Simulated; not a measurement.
**LuAl2Ge2: a workflow**

**What was measured.** A cell as deposited of trigonal LuAl2Ge2 (space group P-3m1), temperature not stated, from the Crystallography Open Database (2002), has a, c = 4.160, 6.615 Å and 19.83 Å³/atom.

The computed numbers are results of HSE06, scalar-relativistic (no spin polarisation) in a plane-wave PAW code at 420 eV, 6×6×4 k-mesh, Gaussian smearing of 0.05 eV; PAW files: the program's generated set soft_2.

The chain of runs began from a cell as deposited in COD, expanded in volume.

Starting cell, 1 % over the database's volume:

```yaml
crystal:
  lattice:
    - [4.17382, 0.00000, 0.00000]
    - [-2.08691, 3.61464, 0.00000]
    - [0.00000, 0.00000, 6.63698]
  atoms:
    - { symbol: Lu, position: [0.00000, 0.00000, 0.00000] }
    - { symbol: Al, position: [0.33333, 0.66667, 0.64150] }
    - { symbol: Al, position: [0.66667, 0.33333, 0.35850] }
    - { symbol: Ge, position: [0.33333, 0.66667, 0.25137] }
    - { symbol: Ge, position: [0.66667, 0.33333, 0.74863] }
```

The runs in order:

| run | level | k-mesh | kind | V (Å³/atom) | P (GPa) | E − E(final) (meV/atom) | gap on the mesh (eV) |
| --- | --- | --- | --- | --- | --- | --- | --- |
| 1 | PBE | 6×6×4 | cell and atoms relaxed | 20.44 | 0.0 | – | metal |
| 2 | HSE06 | 6×6×4 | fixed cell | 20.44 | -1.0 | 1.5 | metal |
| 3 | HSE06 | 6×6×4 | shape and atoms relaxed, volume fixed | 20.30 | -0.4 | 0.1 | metal |
| 4 | HSE06 | 6×6×4 | shape and atoms relaxed, volume fixed | 20.23 | -0.1 | 0.0 | metal |

The volume is at zero pressure for this level.

The final structure (symmetry read at 0.01 Å). Symmetry: P-3m1, No. 164, trigonal system. The conventional cell has a = 4.231 Å, b = 4.231 Å, c = 6.524 Å, α = 90.00°, β = 90.00°, γ = 120.00°. Around Lu (site symmetry -3m) lie 6 Ge at 2.95 Å and 6 Al at 3.36 Å. Al (site symmetry 3m) has 4 Ge at 2.53 to 2.57 Å as nearest neighbours. Ge (site symmetry 3m) is surrounded by 4 Al at 2.53 to 2.57 Å. (Shells end 15 % past the nearest neighbour.)

At the final geometry the gap, band path included, is zero (metallic). The equation of state gives B0 = 80 GPa and B0′ = 4.2. The runs in the table took roughly 23 core-minutes.

**Reading the result.**

With 59 valence electrons in the calculation's cell and no magnetic order, the bands, two electrons each, can't all be full or empty: band theory demands a metal. (Only strong correlation, outside this picture, could make a Mott insulator of it.)

**Against experiment.** HSE06 gives 4.231, 6.524 Å and 20.23 Å³/atom, +2.0 % in volume (+0.7 % in length) from the database's cell. The axes miss by +1.7 %, −1.4 %, so errors cancel in the volume. The static lattice lacks zero-point motion and thermal expansion, roughly 0.8 to 1.9 % in volume at 300 K (room temperature assumed) by Grüneisen's rule, γ·3k_BT/(B0·V0) with γ of 1 to 2.5, so this level's own overestimate is larger than the figure, nearer 2.8 to 3.9 %.

Spin–orbit coupling, which matters for such heavy elements, is left out. Spin polarisation wasn't tried. Pressures of hybrids are less tightly converged. For a metal under a hybrid functional this mesh is coarse.
